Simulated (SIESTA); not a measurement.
A run of SIESTA 5.4.2:

File MnPt.fdf:

```
SystemName                      MnPt
SystemLabel                     MnPt
NumberOfSpecies                 2
NumberOfAtoms                   2
%block ChemicalSpeciesLabel
  1  78 Pt
  2  25 Mn
%endblock ChemicalSpeciesLabel

UseStructFile                   true

%block kgrid.MonkhorstPack
    9   0   0  0.0
    0   9   0  0.0
    0   0   7  0.0
%endblock kgrid.MonkhorstPack
XC.Functional                   GGA
XC.Authors                      PBE
PAO.BasisSize                   DZP
PAO.EnergyShift                 0.002 Ry
Mesh.Cutoff                     800 Ry
Spin                            polarized
%block DM.InitSpin
    1   0.000
    2   4.000
%endblock DM.InitSpin
OccupationFunction              FD
ElectronicTemperature           0.05 eV
MaxSCFIterations                200
SCF.MustConverge                false
SCF.Mixer.Method                Pulay
SCF.Mixer.Weight                0.1
SCF.Mixer.History               10
SCF.DM.Tolerance                5.0e-05
SCF.H.Tolerance                 1.0e-03 eV
WriteForces                     true
Charge.Mulliken                 end
```

MnPt.STRUCT_IN

```
   2.8300000000     0.0000000000     0.0000000000
   0.0000000000     2.8300000000     0.0000000000
   0.0000000000     0.0000000000     3.6600000000
2
1  78    0.5102200000     0.5071950000     0.5027750000
2  25    0.0031230000     0.0042530000    -0.0090650000
```

Potentials or basis: PseudoDojo 0.4 standard (PBE files), DZP (energy shift 0.002 Ry).

Run with:

```console
$ siesta MnPt.fdf > MnPt.out 2>&1
```

Hardware: 1 thread of Arm Neoverse V1 (shared host).

Task: How long does it take, and how much memory?

Result: Wall time 120 s on 1 thread of Arm Neoverse V1, on a shared host, peak memory 0.31 GiB. Counts: scf iterations 14, k points 284, bands 38.
